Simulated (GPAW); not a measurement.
Crystal: TiAl.

```
CELL_PARAMETERS angstrom
3.17906 0.00000 0.00000
0.00000 3.17906 0.00000
0.00000 0.00000 3.17906
ATOMIC_POSITIONS crystal
Ti 0.00000 0.00000 0.00000
Al 0.50000 0.50000 0.50000
```

The cell comes from a database or a generator and needn't be the stable form of this composition.

- Program: GPAW 26.7.0
- Task: relaxation of cell and atoms
- Functional: PBEsol
- Dispersion: D3(BJ)+ATM
- Potentials or basis: PAW data sets generated in the run's folder for this functional
- Cutoff: 600 eV
- Basis: pw
- k mesh: 8 × 8 × 8
- Occupations: fermi-dirac, width 0.05 eV
- Spin: no spin polarisation

At the start: pressure -6.5 GPa; volume 16.06 Å³/atom.

Question: How do energy, volume and symmetry change on relaxing?

Answer: Over 4 steps the energy falls by 16.0 meV/atom and the volume is 15.20 Å³/atom (-5.4 %); space group Pm-3m (No. 221, to 0.05 Å).

Step by step:
| step | energy change (eV) | largest force (eV/Å) | pressure (GPa) | volume (Å³) |
| --- | --- | --- | --- | --- |
| 1 | 0.0000 | 0.0000 | -6.45 | 32.13 |
| 2 | -0.0146 | 0.0000 | -4.98 | 31.69 |
| 3 | -0.0317 | 0.0000 | 0.31 | 30.32 |
| 4 | -0.0321 | 0.0000 | -0.01 | 30.39 |

Final structure:
```
CELL_PARAMETERS angstrom
3.12075 0.00000 0.00000
0.00000 3.12075 0.00000
0.00000 0.00000 3.12075
ATOMIC_POSITIONS crystal
Ti 0.00000 0.00000 0.00000
Al 0.50000 0.50000 0.50000
```

Caveat: the real-space grid changes only in steps as the cell moves; pairwise dispersion overbinds metals, which lowers pressure and volume.

The GPAW run behind this (2 atoms in its input) took 51 s of wall time on one thread of Intel Xeon Platinum 8259CL (Skylake/Cascade Lake). The host was shared, so the time is rough.
